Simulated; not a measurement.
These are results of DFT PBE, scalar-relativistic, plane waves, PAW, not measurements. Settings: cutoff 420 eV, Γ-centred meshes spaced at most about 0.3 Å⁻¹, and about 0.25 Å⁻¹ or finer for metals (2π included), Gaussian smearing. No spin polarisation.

These are static total energies at zero pressure.

**Question.** Order these relaxed structures of TiB by energy, lowest first, with the energy over the lowest of them.
1. Space group Cmcm (No. 63), orthorhombic, a = 3.284 Å, b = 8.488 Å, c = 3.054 Å. Around Ti lie 6 B at 2.36–2.37 Å, 1 B at 2.53 Å and 6 Ti at 2.88 Å; around B lie 2 B at 1.82 Å, 6 Ti at 2.36–2.37 Å and 1 Ti at 2.53 Å.
2. Space group Fm-3m (No. 225), cubic, a = 4.531 Å. Ti is surrounded by 6 B at 2.27 Å; around B lie 6 Ti at 2.27 Å.
3. Space group P4/mmm (No. 123), tetragonal, a = 3.002 Å, c = 4.878 Å. Around Ti on its first site lie 8 B at 2.30 Å, 2 Ti at 2.44 Å and 4 Ti at 3.00 Å; around Ti on its second site lie 2 Ti at 2.44 Å, 8 B at 2.62 Å and 4 Ti at 3.00 Å; B is surrounded by 1 B at 1.79 Å, 4 Ti at 2.30 Å and 4 Ti at 2.62 Å.

**Answer.** 1 (0 meV/atom), 2 (512 meV/atom), 3 (640 meV/atom). Forms: cell 1 CrB type, Cmcm; cell 2 rock salt type, Fm-3m; cell 3 P4/mmm. Counting B atoms around Ti (those within 1.25 times the shortest such distance or 1.15 times the sum of covalent radii, 1.27 where that leaves under three): cell 1 has Ti 7; cell 2 has Ti 6; cell 3 has Ti 8. Cell 1 holds B–B chains (shortest 1.82 Å); cell 3 holds B–B pairs (shortest 1.79 Å) (bonds between like non-metal atoms; other contacts aren't counted). All come from invented guesses. The lowest form computed isn't among them: it has the FeB type, space group Pnma (No. 62), 10.7 Å³/atom, is reached from a cell as deposited in COD and lies 5 meV/atom below the best shown.

Cells relaxed within their symmetry can be saddle points. Some types were kept out of the candidates beforehand, so the set may lack a known form.
